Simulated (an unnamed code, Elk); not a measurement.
# Deep levels in HfN

```
Hf N
1.0
     0.00000    2.25900    2.25900
     2.25900    0.00000    2.25900
     2.25900    2.25900    0.00000
Hf N
1 1
Direct
  0.00000 0.00000 0.00000
  0.50000 0.50000 0.50000
```

Atom numbers follow the list: Hf1, N2.

The cell comes from COD entry 1539063, which wasn't checked; take it as a given geometry.

Spin polarisation is left out, and whether a magnetic state lies lower isn't shown here.

Method: DFT, PBE, all-electron APW+lo, Dirac cores, scalar-relativistic bands in Elk 11.2.3 with local patches.

Sampling and basis: a Γ-centred 9×9×9 k mesh, Fermi–Dirac smearing of 0.0136 eV, R·Kmax = 8 on the mean sphere radius, lmax = 10, no spin polarisation; the unnamed code's LAPW agrees with Elk's plain run of this crystal in finding no gap (where the two part, Elk's levels and gaps are left out).

Levels are Kohn–Sham eigenvalues in eV below the Fermi level. Cores are solved by the Dirac equation on point nuclei, without Breit or QED terms; the bands are scalar-relativistic. These are initial-state values: measured binding energies are usually larger (except deep s levels of the heaviest atoms), while splittings and shifts carry over better.

N2 (sphere radius 1.53 bohr, 5.76 e inside): 1s 377.79

(1) List the core levels of Hf1.

Shifts from these values (positive: deeper below the Fermi level) under changes of the run:

```csv
change,Hf1 1s (eV),Hf1 4d5/2 (eV),N2 1s (eV)
volume scaled by 0.9405,-0.26,-0.22,-0.10
volume scaled by 1.03,+0.12,+0.11,+0.04
volume scaled by 1.06,+0.24,+0.21,+0.08
functional revPBE,+1.73,+0.06,+0.36
volume scaled by 0.97,-0.13,-0.11,-0.05
functional PBEsol,-24.71,-0.26,-1.56
volume scaled by 0.94,-0.26,-0.23,-0.10
volume scaled by 0.98,-0.08,-0.07,-0.03
volume scaled by 1.01,+0.04,+0.04,+0.02
volume scaled by 1.04,+0.16,+0.14,+0.06
volume scaled by 0.96,-0.17,-0.15,-0.07
volume scaled by 0.99,-0.04,-0.04,-0.02
volume scaled by 1.02,+0.08,+0.07,+0.03
```

Answers

(1) 1s 65197.9, 2s 11139.6, 2p1/2 10637.9, 2p3/2 9445.9, 3s 2534.9, 3p1/2 2312.8, 3p3/2 2057.3, 3d3/2 1681.78, 3d5/2 1626.07, 4s 507.39, 4p1/2 416.40, 4p3/2 357.94, 4d3/2 208.52, 4d5/2 197.82.

Wall time of the runs with 2 atoms in the input: unnamed code, 14 s. They ran on one thread of Arm Neoverse N1 or Arm Neoverse V1 (where recorded). The times give a sense of scale. Some hosts were shared, so the times are rough. The unnamed code was a development build.
